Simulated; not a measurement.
Cell and atoms are relaxed with the symmetry kept. Start:

```
W O
1.0
     3.21256    0.00000    0.00000
     0.00000    4.83701    0.00000
    -3.17788    0.00000    4.80445
W O
2 4
Direct
  0.00000 0.50000 0.00000
  0.00000 0.00000 0.50000
  0.70766 0.69774 0.20405
  0.29234 0.19774 0.29595
  0.29234 0.30226 0.79595
  0.70766 0.80226 0.70405
```

Level of theory: DFT PBE+U, scalar-relativistic, plane waves, PAW.

Settings: cutoff 420 eV, Γ-centred mesh 10×6×6 on the computed 6-atom cell, Gaussian smearing of 0.02 eV; U_eff W 6.20 eV on the d shells (Löwdin-orthogonalised atomic orbitals); collinear spin from starting moments 1.17 1.17 0 0 0 0 μB.

Question: What does it relax to?

Answer: The volume falls by 0.30 Å³/atom to 12.14 Å³/atom, and the energy falls by 12.0 meV/atom. The cell ends with a moment of 4.00 μB (only this magnetic start was tried). Final structure:
```yaml
crystal:
  lattice:
    - [3.26461, 0.00000, -0.01193]
    - [0.00000, 4.72384, 0.00000]
    - [-3.24720, 0.00000, 4.73540]
  atoms:
    - { symbol: W, position: [0.00000, 0.50000, 0.00000] }
    - { symbol: W, position: [0.00000, 0.00000, 0.50000] }
    - { symbol: O, position: [0.69790, 0.69788, 0.19790] }
    - { symbol: O, position: [0.30210, 0.19788, 0.30210] }
    - { symbol: O, position: [0.30210, 0.30212, 0.80210] }
    - { symbol: O, position: [0.69790, 0.80212, 0.69790] }
```

The state reached may not be the lowest one. Spin-orbit coupling is left out, which matters for the bands of heavy elements.

A run of the PBE+U cell relaxation behind this (6 atoms in its input) took 9.7 min of wall time on one thread of Arm Neoverse V1, with a peak memory of 1 GiB. The command was `dft run input.yaml --threads 1 --pin off --max-ram 2560MiB --backend cpu --events-out ev --progress --plain --runs-dir out`. The host was shared, and the program was a development build.
